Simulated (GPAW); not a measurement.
Write an ASE script for GPAW 26.7.0 that does the following.

```
Task                : phonons
Functional          : PBE
Potentials or basis : GPAW PAW data sets (gpaw-data 1.2.1)
Cutoff              : 510 eV
Basis               : pw
k mesh              : 4 × 4 × 3
Occupations         : fermi-dirac, width 0.05 eV
Spin                : no spin polarisation
Maxiter             : 150
Convergence         : density=1e-06 eigenstates=1e-09
Supercell           : 1 × 1 × 1
Supercell k mesh    : 4 × 4 × 3
Displacement        : 0.03
Relaxed first       : cell
Ecut relax          : 600
```

The structure of Cd2TeSe lies in POSCAR:

```
Cd2TeSe
1.0
    4.4998524900      0.0000000000      0.0000000000
    0.0000000000      4.4998524900      0.0000000000
    0.0000000000      0.0000000000      6.3264333400
Te Cd Se
1 2 1
Direct
    0.0000000000      0.0000000000      0.5000000000
    0.0000000000      0.5000000000      0.2323151000
    0.5000000000      0.0000000000      0.7676849000
    0.5000000000      0.5000000000      0.0000000000
```

The cell comes from a database or a generator and needn't be the stable form of this composition.

The input as run:

run.py

```python
import json
import numpy as np
from ase import Atoms
from ase.constraints import FixSymmetry
from ase.filters import FrechetCellFilter
from ase.io import read, write
from ase.optimize import BFGS
from phonopy import Phonopy
from phonopy.structure.atoms import PhonopyAtoms
from gpaw import GPAW, PW

atoms = read('POSCAR')

calc = GPAW(mode=PW(600),
            xc='PBE',
            kpts={'size': (4, 4, 3), 'gamma': True},
            occupations={'name': 'fermi-dirac', 'width': 0.05},
            nbands=31,
            convergence={'density': 1e-06, 'eigenstates': 1e-09},
            maxiter=150,
            txt='gpaw.txt')
atoms.calc = calc
atoms.set_constraint(FixSymmetry(atoms))
BFGS(FrechetCellFilter(atoms), trajectory='relax.traj', logfile='-').run(fmax=0.005, steps=40)
atoms.set_constraint()
energy = atoms.get_potential_energy()
forces = atoms.get_forces()
stress = atoms.get_stress()
calc.write('gs.gpw')
write('result.traj', atoms)
print('Cell:', atoms.cell.cellpar().round(4))
print(atoms.get_scaled_positions().round(5))

def force_constants(scale):
    unit = PhonopyAtoms(symbols=atoms.get_chemical_symbols(), cell=atoms.cell[:] * scale**(1 / 3),
                        scaled_positions=atoms.get_scaled_positions())
    ph = Phonopy(unit, supercell_matrix=np.diag([1, 1, 1]), primitive_matrix=np.eye(3), symprec=1e-4)
    ph.generate_displacements(distance=0.03)
    forces = []
    for i, sc in enumerate(ph.supercells_with_displacements):
        a = Atoms(sc.symbols, cell=sc.cell, scaled_positions=sc.scaled_positions, pbc=True)
        c = GPAW(mode=PW(510),
                 xc='PBE',
                 kpts={'size': (4, 4, 3), 'gamma': True},
                 occupations={'name': 'fermi-dirac', 'width': 0.05},
                 nbands=31,
                 convergence={'density': 1e-06, 'eigenstates': 1e-09},
                 maxiter=150,
                 txt=f'disp-{scale:.3f}-{i:02d}.txt')
        a.calc = c
        f = a.get_forces()
        forces.append(f - f.mean(axis=0))
        print(f'displacement {i}: drift', f.mean(axis=0).round(5), flush=True)
    ph.forces = forces
    ph.produce_force_constants()
    ph.symmetrize_force_constants()
    return ph

qpoints = [[0.0, 0.0, 0.0]]
results = {}
for scale in [1.0]:
    ph = force_constants(scale)
    ph.run_qpoints(qpoints)
    nu = ph.qpoints.frequencies * 33.35641  # THz to cm^-1
    results[f'{scale:.3f}'] = nu.tolist()
    for qp, f in zip(qpoints, nu):
        print(scale, np.round(qp, 4), f.round(2))
json.dump(results, open('phonons.json', 'w'))
```

Potentials or basis: GPAW PAW data sets (gpaw-data 1.2.1), pw.

Launch:

```console
$ OMP_NUM_THREADS=1 python run.py
```

Results of the run:

* Relaxed volume: 32.70 Å³/atom
* Relaxed cell: a = 4.543 Å, b = 4.543 Å, c = 6.338 Å, α = 90.00°, β = 90.00°, γ = 90.00°
* Space group after relaxing (to 0.05 Å): P-4m2 (No. 115)
* Pressure after relaxing: 0.0 GPa
* Band gap on the k mesh: 0.42 eV, direct
* Highest phonon frequency at Γ, LO-TO splitting left out: 154 cm⁻¹

Caveat: the cutoff is short for stress and forces, so pressures can be off by a GPa or more; the LO-TO splitting is left out; spin-orbit coupling is left out, which moves the levels of the heavy elements.

It took 8.8 min on 1 thread of AMD EPYC 7R43 64-Core Processor (Zen 3), on a shared host, peak memory 0.59 GiB.
